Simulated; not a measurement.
A run on HfS₃ that went wrong

Intended: HfS₃, PBE, plane waves and PAW. The input:

```yaml
crystal:
  lattice:
    - [5.1340115123, 0.0, 0.0]
    - [0.0, 3.59888445, 0.0]
    - [-1.205881944, 0.0, 9.0894540011]
  atoms:
    - { symbol: Hf, position: [0.28558485, 0.75, 0.65135954] }
    - { symbol: Hf, position: [0.71441515, 0.25, 0.34864046] }
    - { symbol: S, position: [0.87572904, 0.75, 0.17818478] }
    - { symbol: S, position: [0.12427096, 0.25, 0.82181522] }
    - { symbol: S, position: [0.23770236, 0.25, 0.44809899] }
    - { symbol: S, position: [0.76229764, 0.75, 0.55190101] }
    - { symbol: S, position: [0.52715722, 0.25, 0.82195145] }
    - { symbol: S, position: [0.47284278, 0.75, 0.17804855] }
basis:
  ecutwfc: 420
kpoints:
  mp_grid: { grid: [6, 8, 4] }
hamiltonian:
  xc: pbe
  hubbard: { sites: [{ species: S, l: f, u_eff: 4.0 }] }
scf:
  occupations: { method: gaussian, width: 0.02 }
output:
  forces: true
  stress: true
  eigenvalues: true
```

Command:

```bash
dft run input.yaml --threads 2 --pin off --max-ram 5120MiB --backend cpu --events-out ev --progress --plain --runs-dir out
```

Output, shortened:

```text
Error: inconsistent input (hamiltonian.hubbard.sites[].l, hamiltonian.hubbard.sites[].shell): the file of S doesn't list 4f, and it can't be added: PBE doesn't bind the shell 4f of the free atom, whose level lies at +1.13 eV. Type an atom or ion with it (hamiltonian.pseudopotentials.projection_atoms), take another file or name another shell
```

Task: Which fault does the input hold?
A. Starting moments far too small
B. A Hubbard U on a shell that the atom lacks
C. A cutoff far under the potentials' need
D. Spin-orbit coupling without non-collinear spin
E. No spin polarisation on a magnet

Result: B. The term needs an orbital to project on. The cure is the entry removed.

Fix:

```diff
 hamiltonian:
-  hubbard: { sites: [{ species: S, l: f, u_eff: 4.0 }] }
```

With the mended input the run converges and gives a largest force of 0.461 eV/Å, a gap on the mesh of 1.11 eV.

The mended run took 24 s on 2 threads of Intel(R) Xeon(R) Processor @ 2.70GHz, on a shared host, peak memory 0.73 GiB.